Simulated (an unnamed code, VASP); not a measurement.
## Two plane-wave programs on CuO

The input INCAR:

```
ALGO = Normal
EDIFF = 1E-7
ENCUT = 520
GGA = PE
ISIF = 2
ISMEAR = -1
LASPH = True
LCHARG = False
LREAL = False
LWAVE = False
NBANDS = 25
NELM = 100
PREC = Accurate
SIGMA = 0.05
```

The input KPOINTS:

```
k-points
0
Gamma
  9 9 5
```

The input POSCAR:

```
CuO
1.0
    2.0171679519     -2.1818894341      0.0000000000
    2.0171679519      2.1818894341      0.0000000000
    0.0000000000      0.0000000000      5.2237769386
Cu O
2 2
Direct
    0.5000000000      0.0000000000      0.0000000000
    0.0000000000      0.5000000000      0.5000000000
    0.5000000000      0.5000000000      0.2500000000
    0.5000000000      0.5000000000      0.7500000000
```

The input input.yaml:

```yaml
crystal:
  lattice:
    - [2.0171679519, -2.1818894341, 0.0]
    - [2.0171679519, 2.1818894341, 0.0]
    - [0.0, 0.0, 5.2237769386]
  atoms:
    - { symbol: Cu, position: [0.5, 0.0, 0.0] }
    - { symbol: Cu, position: [0.0, 0.5, 0.5] }
    - { symbol: O, position: [0.5, 0.5, 0.25] }
    - { symbol: O, position: [0.5, 0.5, 0.75] }
hamiltonian:
  xc: pbe
  pseudopotentials: { kind: paw }
kpoints:
  mp_grid: { grid: [9, 9, 5] }
scf:
  occupations: { method: fermi_dirac, width: 0.05 }
output:
  forces: true
  stress: true
  eigenvalues: true
  write_density: true
  write_potential: true
  elf: true
  volumetric_format: npy
```

Change from the starting cell: volume scaled by 1.04.

Alike in both runs: task single point; functional PBE; k mesh 9 × 9 × 5; occupations fermi-dirac, width 0.05 eV; no spin polarisation.

|  | VASP | unnamed code |
| --- | --- | --- |
| version | VASP 6.6.1 | unnamed code |
| potentials or method | VASP PAW PBE potentials, release 64 (Cu, O) | unnamed-code PAW |
| plane-wave cutoff (eV) | 520 | 420 |
| valence electrons in the cell | 34 | 50 |

The unnamed code gave:

| Quantity | Value |
| --- | --- |
| gap on the k mesh at the Fermi level (eV) | none |
| pressure (GPa) | -4.2 |
| largest component of the traceless stress (GPa) | 1.72 |

Problem. Estimate VASP's values.

Solution. gap on the k mesh at the Fermi level (eV): none; pressure (GPa): -3.7; largest component of the traceless stress (GPa): 1.48.

A gap of «none» marks a metal or a gap that the smearing closes. The two sets of potentials don't hold the same shells in valence.

Caveats: the run has no spin polarisation; semilocal functionals often make such compounds metallic where correlation or magnetic order opens a gap, which also shifts bond lengths; the pressure holds a Pulay correction of +0.6 GPa for the finite cutoff (unnamed code).

How long it took:

- unnamed code: 4 s of wall time on 2 threads of an AMD EPYC 7R43 (Zen 3), started by `dft run input.yaml --threads 2 --pin off --max-ram 5120MiB --backend cpu --events-out ev --progress --plain --runs-dir out`.

Each run was timed once on a host shared with other jobs, which can slow it. A run may also have computed things that aren't shown. The unnamed code was a development build.
